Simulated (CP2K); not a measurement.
# SiC (Moissanite 3C) (F-43m) in CP2K: a series of runs

The runs below take SiC (Moissanite 3C) through single point, with PBE.

All numbers are computed with CP2K 2026.2; they aren't measurements. Logs are shortened: lines on timing, memory, paths and dates and some standing lists are left out, and cuts for length are marked.

**What was measured.**

“Insight into the structural, elastic and electronic properties of a new orthorhombic 6O-SiC polytype”, 2020, pmc:7200658 quotes, for a bulk crystal of SiC: band gap 2.4 eV (indirect).

The results are compared with them further down.

**1. The crystal as given**

The structure is cubic, space group F-43m (No. 216). The conventional cell has a = 4.358 Å, b = 4.358 Å, c = 4.358 Å, α = 90.00°, β = 90.00°, γ = 90.00°. Si (site symmetry -43m) has 4 C at 1.89 Å as nearest neighbours. Around C (site symmetry -43m) lie 4 Si at 1.89 Å.

**2. Single point, PBE**

Input file sic_scf.inp:

```
&GLOBAL
  PROJECT sic_scf
  RUN_TYPE ENERGY_FORCE
  PRINT_LEVEL LOW
&END GLOBAL
&FORCE_EVAL
  METHOD QS
  STRESS_TENSOR ANALYTICAL
  &DFT
    BASIS_SET_FILE_NAME BASIS_MOLOPT_UZH
    POTENTIAL_FILE_NAME POTENTIAL_UZH
    &MGRID
      CUTOFF 450
      REL_CUTOFF 60
      NGRIDS 4
    &END MGRID
    &QS
      METHOD GPW
      EPS_DEFAULT 1.0E-10
    &END QS
    &KPOINTS
      SCHEME MONKHORST-PACK 10 10 10
      GAMMA_CENTERED T
      SYMMETRY T
      SYMMETRY_BACKEND SPGLIB
    &END KPOINTS
    &SCF
      SCF_GUESS ATOMIC
      EPS_SCF 1.0E-6
      MAX_SCF 100
      ADDED_MOS 10
      CHOLESKY OFF
      EPS_EIGVAL 1.0E-7
      &DIAGONALIZATION ON
        ALGORITHM STANDARD
      &END DIAGONALIZATION
      &MIXING ON
        METHOD BROYDEN_MIXING
        ALPHA 0.4
        BETA 1.5
        NBUFFER 8
      &END MIXING
      &SMEAR ON
        METHOD GAUSSIAN
        SIGMA [eV] 0.028999999999999998
      &END SMEAR
    &END SCF
    &XC
      &XC_FUNCTIONAL PBE
      &END XC_FUNCTIONAL
    &END XC
    &PRINT
      &KPOINTS ON
      &END KPOINTS
      &MULLIKEN ON
      &END MULLIKEN
      &MO ON
        ENERGIES T
        OCCUPATION_NUMBERS T
        &EACH
          QS_SCF 0
        &END EACH
        ADD_LAST NUMERIC
      &END MO
      &LOWDIN ON
      &END LOWDIN
      &HIRSHFELD ON
        SHAPE_FUNCTION DENSITY
      &END HIRSHFELD
    &END PRINT
  &END DFT
  &SUBSYS
    &CELL
      A 3.0815713524 0.0000000000 0.0000000000
      B 1.5407856762 2.6687190748 0.0000000000
      C 1.5407856762 0.8895730249 2.5160924731
      PERIODIC XYZ
    &END CELL
    &COORD
      SCALED
      Si  0.0000000000 0.0000000000 0.0000000000
      C   0.7500000000 0.7500000000 0.7500000000
    &END COORD
    &KIND Si
      BASIS_SET TZVP-MOLOPT-PBE-GTH-q4
      POTENTIAL GTH-PBE-q4
    &END KIND
    &KIND C
      BASIS_SET TZVP-MOLOPT-PBE-GTH-q4
      POTENTIAL GTH-PBE-q4
    &END KIND
    &PRINT
      &ATOMIC_COORDINATES ON
      &END ATOMIC_COORDINATES
      &CELL ON
      &END CELL
      &SYMMETRY ON
      &END SYMMETRY
    &END PRINT
  &END SUBSYS
  &PRINT
    &FORCES ON
    &END FORCES
    &STRESS_TENSOR ON
    &END STRESS_TENSOR
  &END PRINT
&END FORCE_EVAL
```

Potentials or basis: POTENTIAL_UZH Si GTH-PBE-q4, C GTH-PBE-q4; TZVP-MOLOPT-PBE-GTH basis.

Started as:

```bash
> OMP_NUM_THREADS=1 cp2k.psmp -i sic_scf.inp -o sic_scf.out
```

sic_scf.out:

```text

 CP2K| version string:                                       CP2K version 2026.2
 CP2K| Input file name                                               sic_scf.inp

 GLOBAL| Force Environment number                                              1
 GLOBAL| Basis set file name                                    BASIS_MOLOPT_UZH
 GLOBAL| Potential file name                                       POTENTIAL_UZH
 GLOBAL| MM Potential file name                                     MM_POTENTIAL
 GLOBAL| Coordinate file name                                      __STD_INPUT__
 GLOBAL| Method name                                                        CP2K
 GLOBAL| Project name                                                    sic_scf
 GLOBAL| Run type                                                   ENERGY_FORCE
 GLOBAL| FFT library                                                       FFTW3
 GLOBAL| Diagonalization library                                       ScaLAPACK
 GLOBAL| Cholesky decomposition library                                ScaLAPACK
 GLOBAL| DGEMM library                                                      BLAS
 GLOBAL| Direct generalized diagonalization requested                          F
 GLOBAL| Matrix multiplication library                                 ScaLAPACK
 GLOBAL| Global print level                                                  LOW
 GLOBAL| Total number of message passing processes                             1
 GLOBAL| Number of threads for this process                                    1
 GLOBAL| CPU model name                                                  UNKNOWN

 CELL| Volume [angstrom^3]:                                            20.691963
 CELL| Vector a [angstrom]:       3.082     0.000     0.000   |a| =     3.081571
 CELL| Vector b [angstrom]:       1.541     2.669     0.000   |b| =     3.081571
 CELL| Vector c [angstrom]:       1.541     0.890     2.516   |c| =     3.081571
 CELL| Angle (b,c), alpha [degree]:                                    60.000000
 CELL| Angle (a,c), beta  [degree]:                                    60.000000
 CELL| Angle (a,b), gamma [degree]:                                    60.000000
 CELL| Numerically orthorhombic:                                              NO
 CELL| Periodicity                                                           XYZ

 CELL_REF| Volume [angstrom^3]:                                        20.691963
 CELL_REF| Vector a [angstrom     3.082     0.000     0.000   |a| =     3.081571
 CELL_REF| Vector b [angstrom     1.541     2.669     0.000   |b| =     3.081571
 CELL_REF| Vector c [angstrom     1.541     0.890     2.516   |c| =     3.081571
 CELL_REF| Angle (b,c), alpha [degree]:                                60.000000
 CELL_REF| Angle (a,c), beta  [degree]:                                60.000000
 CELL_REF| Angle (a,b), gamma [degree]:                                60.000000
 CELL_REF| Numerically orthorhombic:                                          NO
 CELL_REF| Periodicity                                                       XYZ

[... 8 lines left out ...]
 TOTAL NUMBERS AND MAXIMUM NUMBERS

  Total number of            - Atomic kinds:                                   2
                             - Atoms:                                          2
                             - Shell sets:                                     2
                             - Shells:                                        14
                             - Primitive Cartesian functions:                  9
                             - Cartesian basis functions:                     36
                             - Spherical basis functions:                     34

  Maximum angular momentum of- Orbital basis functions:                        2
                             - Local part of the GTH pseudopotential:          2
                             - Non-local part of the GTH pseudopotential:      2

 MODULE QUICKSTEP: ATOMIC COORDINATES IN ANGSTROM

   Atom Kind Element         X             Y             Z       Z(eff)     Mass
      1    1 Si   14      0.000000      0.000000      0.000000   4.0000  28.0855
      2    2 C     6      4.622357      2.668719      1.887069   4.0000  12.0107

 Crystal Symmetry Information
       International Symbol:                                               F-43m
       Point Group Symbol:                                                  -43m
       Schoenflies Symbol:                                                  Td^2
       Number of Symmetry Operations:                                         24

 SCF PARAMETERS         Density guess:                                    ATOMIC
                        --------------------------------------------------------
[... 80 lines left out ...]
 Number of occupied orbitals:                                                  4
 Number of molecular orbitals:                                                14

 Number of orbital functions:                                                 34
 Number of independent orbital functions:                                     34

 SCF WAVEFUNCTION OPTIMIZATION

  Step     Update method      Time    Convergence         Total energy    Change
  ------------------------------------------------------------------------------
     1 NoMix/Diag. 0.40E+00    4.2     0.79628448        -9.8755562382 -9.88E+00
     2 Broy./Diag. 0.40E+00    3.2     0.10818355        -8.9213563498  9.54E-01
     3 Broy./Diag. 0.40E+00    3.3     0.13116655        -9.3837291405 -4.62E-01
     4 Broy./Diag. 0.40E+00    3.3     0.02801917        -9.6252887202 -2.42E-01
     5 Broy./Diag. 0.40E+00    3.3     0.00698604        -9.6218860045  3.40E-03
     6 Broy./Diag. 0.40E+00    3.3     0.00260480        -9.6380516653 -1.62E-02
     7 Broy./Diag. 0.40E+00    3.3     0.00030384        -9.6433515765 -5.30E-03
     8 Broy./Diag. 0.40E+00    3.3     0.00047446        -9.6456050114 -2.25E-03
     9 Broy./Diag. 0.40E+00    3.2     0.00003275        -9.6459788416 -3.74E-04
    10 Broy./Diag. 0.40E+00    3.4     0.00005207        -9.6460522664 -7.34E-05
    11 Broy./Diag. 0.40E+00    3.3     0.00000753        -9.6460237218  2.85E-05
    12 Broy./Diag. 0.40E+00    3.3     0.00000325        -9.6460176579  6.06E-06
    13 Broy./Diag. 0.40E+00    3.3     0.00000075        -9.6460165204  1.14E-06

  *** SCF run converged in    13 steps ***

  Electronic density on regular grids:         -7.9999999999        0.0000000001
  Core density on regular grids:                7.9999999989       -0.0000000011
  Total charge density on r-space grids:       -0.0000000010
  Total charge density g-space grids:          -0.0000000010

  Overlap energy of the core charge distribution:               0.00000000239109
  Self energy of the core charge distribution:                -23.59011436924540
  Core Hamiltonian energy:                                      6.46594099541297
  Hartree energy:                                              10.52629673469465
  Exchange-correlation energy:                                 -3.04813988361697
  Smearing free energy correction:                             -0.00000000000000
  Fermi energy:                                                 0.30832207751367

  Total energy:                                                -9.64601652036367
  Total energy (extrapolated to sigma->0):                     -9.64601652036367

 MO| EIGENVALUES AND OCCUPATION NUMBERS FOR K POINT 1
 MO|
 MO|  Index      Eigenvalue [a.u.]        Eigenvalue [eV]             Occupation
 MO|      1              -0.167857              -4.567619               2.000000
 MO|      2               0.018248               0.496562               2.000000
 MO|      3               0.259011               7.048048               2.000000
 MO|      4               0.259011               7.048049               2.000000
 MO|      5               0.502863              13.683598               0.000000
 MO|      6               0.574499              15.632911               0.000000
 MO|      7               0.574500              15.632932               0.000000
 MO|      8               0.697410              18.977486               0.000000
 MO|      9               0.923030              25.116912               0.000000
 MO|     10               0.923030              25.116916               0.000000
 MO|     11               0.973045              26.477905               0.000000
 MO|     12               1.150795              31.314734               0.000000
 MO|     13               1.184905              32.242906               0.000000
[... 263 lines left out ...]
 MO|      4               0.172807               4.702320               2.000000
 MO|      5               0.411137              11.187597               0.000000
 MO|      6               0.510871              13.901513               0.000000
 MO|      7               0.722554              19.661696               0.000000
 MO|      8               0.783916              21.331444               0.000000
 MO|      9               0.823201              22.400438               0.000000
 MO|     10               1.002561              27.281073               0.000000
 MO|     11               1.116078              30.370034               0.000000
 MO|     12               1.197239              32.578525               0.000000
 MO|     13               1.241420              33.780757               0.000000
 MO|     14               1.372515              37.348036               0.000000
 MO| Sum:                                                               8.000000
 MO| E(Fermi):            0.308322 a.u.          8.389870 eV
 MO| Band gap:            0.238330 a.u.          6.485277 eV

 [... the levels of further k-points ...]

 !-----------------------------------------------------------------------------!
                     Mulliken Population Analysis

 #  Atom  Element  Kind  Atomic population                           Net charge
       1     Si       1          3.606369                              0.393631
       2     C        2          4.393631                             -0.393631
 # Total charge                              8.000000                 -0.000000

 !-----------------------------------------------------------------------------!

 !-----------------------------------------------------------------------------!
                           Hirshfeld Charges

  #Atom  Element  Kind  Ref Charge     Population                    Net charge
      1       Si     1       4.000          3.702                         0.298
      2       C      2       4.000          4.298                        -0.298

  Total Charge                                                           -0.000
 !-----------------------------------------------------------------------------!

 LOWDIN POPULATION ANALYSIS

 #  Atom  Element  Kind  Atomic population                           Net charge
       1     Si       1          3.775093                              0.224907
       2     C        2          4.224907                             -0.224907
 # Total charge                              8.000000                  0.000000

 ENERGY| Total FORCE_EVAL ( QS ) energy [hartree]             -9.646015345082800

 FORCES| Atomic forces [hartree/bohr]
 FORCES|   Atom     x               y               z               |f|
 FORCES|      1  4.06654882E-10  3.99115109E-09 -6.20119247E-09   7.38575949E-09
 FORCES|      2 -3.30760852E-09 -5.69842385E-09  5.01515343E-09   8.28034253E-09
 FORCES| Sum    -2.90095364E-09 -1.70727276E-09 -1.18603904E-09
 FORCES| Total atomic force                                       3.56889351E-09

 STRESS| Analytical stress tensor [bar]
 STRESS|                        x                   y                   z
 STRESS|      x        2.65629270373E+04   1.30399775846E-01   1.13310732465E-01
 STRESS|      y        1.30399775846E-01   2.65623030837E+04   6.03381303892E-02
 STRESS|      z        1.13310732465E-01   6.03381303892E-02   2.65626222956E+04
 STRESS| 1/3 Trace                                             2.65626174722E+04
 STRESS| Determinant                                           1.87418563170E+13

 STRESS| Eigenvectors and eigenvalues of the analytical stress tensor [bar]
 STRESS|                        1                   2                   3
 STRESS| Eigenvalues   2.65622727733E+04   2.65625855716E+04   2.65629940718E+04
 STRESS|      x          -0.175554180565     -0.331180635020      0.927092291346
 STRESS|      y           0.978085546679      0.048399464429      0.202499765974
 STRESS|      z          -0.111934771464      0.942325251084      0.315426264135
```

Wall time 51 s (1 thread of Arm Neoverse V2, shared host); peak memory 0.25 GiB.

What came out:

```
Free energy            : -262.4814 eV
Pressure               : 2.7 GPa
Band gap on the k mesh : 1.55 eV, indirect (least direct gap 4.73 eV)
Mulliken charges       : Si +0.39; C -0.39 e
Hirshfeld charges      : Si +0.30; C -0.30 e
```

Caveat: Mulliken charges move with the basis; the basis of atomic orbitals isn't converged, which shifts pressures, moduli and gaps.

**3. Single point, PBE**

sic_scf.inp, as its differences from that of step 2:

```diff
@@ -14,3 +14,3 @@
       REL_CUTOFF 60
-      NGRIDS 4
+      NGRIDS 5
     &END MGRID
@@ -44,3 +44,3 @@
         METHOD GAUSSIAN
-        SIGMA [eV] 0.028999999999999998
+        SIGMA [eV] 0.03
       &END SMEAR
@@ -64,7 +64,2 @@
       &END MO
-      &LOWDIN ON
-      &END LOWDIN
-      &HIRSHFELD ON
-        SHAPE_FUNCTION DENSITY
-      &END HIRSHFELD
     &END PRINT
@@ -73,5 +68,4 @@
     &CELL
-      A 3.0815713524 0.0000000000 0.0000000000
-      B 1.5407856762 2.6687190748 0.0000000000
-      C 1.5407856762 0.8895730249 2.5160924731
+      ABC 3.0815713524 3.0815713524 3.0815713524
+      ALPHA_BETA_GAMMA 60.0000000002 59.9999999998 60.0000000004
       PERIODIC XYZ
@@ -79,5 +73,4 @@
     &COORD
-      SCALED
       Si  0.0000000000 0.0000000000 0.0000000000
-      C   0.7500000000 0.7500000000 0.7500000000
+      C   4.6223570286 2.6687190748 1.8870693548
     &END COORD
@@ -96,4 +89,2 @@
       &END CELL
-      &SYMMETRY ON
-      &END SYMMETRY
     &END PRINT
```

Potentials or basis: POTENTIAL_UZH Si GTH-PBE-q4, C GTH-PBE-q4; TZVP-MOLOPT-PBE-GTH basis.

Started as:

```bash
> OMP_NUM_THREADS=1 cp2k.psmp -i sic_scf.inp -o sic_scf.out
```

It took 52 s on 1 thread of Arm Neoverse V2, shared host; peak memory 0.24 GiB.

Results (log left out):

```
Free energy            : -262.4814 eV
Pressure               : 2.7 GPa
Band gap on the k mesh : 1.55 eV, indirect (least direct gap 4.73 eV)
Mulliken charges       : Si +0.39; C -0.39 e
```

Levels at points of the mesh, in eV from the valence-band top:
```csv
k point,band 2,band 3,band 4,band 5,band 6,band 7
"(0.00, 0.00, 0.00)",0.00,0.00,0.00,7.02,7.36,7.36
"(0.00, 0.00, 0.50)",-8.57,-1.04,-1.04,5.55,7.45,7.45
"(0.00, 0.50, 0.50)",-7.82,-3.18,-3.18,1.55,4.38,14.10
```

Caveat: Mulliken charges move with the basis; the basis of atomic orbitals isn't converged, which shifts pressures, moduli and gaps.

**4. Against experiment**

Step 2. Measured gap of SiC: 2.4 eV (indirect; quoted in “Insight into the structural, elastic and electronic properties of a new orthorhombic 6O-SiC polytype”, 2020, pmc:7200658). This calculation gives 1.55 eV (-0.85 eV). The value is that of PBE in an atomic basis (POTENTIAL_UZH Si GTH-PBE-q4, C GTH-PBE-q4; TZVP-MOLOPT-PBE-GTH basis), whose error adds to the functional's, on a finite k mesh, which can miss the band edges, without temperature or zero-point motion. Semilocal functionals fall short of measured gaps as a rule.

Step 3. Against the measured gap of SiC, 2.4 eV (indirect; quoted in “Insight into the structural, elastic and electronic properties of a new orthorhombic 6O-SiC polytype”, 2020, pmc:7200658), the calculated 1.55 eV is off by -0.85 eV. The value is that of PBE in an atomic basis (POTENTIAL_UZH Si GTH-PBE-q4, C GTH-PBE-q4; TZVP-MOLOPT-PBE-GTH basis), whose error adds to the functional's, on a finite k mesh, which can miss the band edges, without temperature or zero-point motion. Semilocal functionals fall short of measured gaps as a rule.
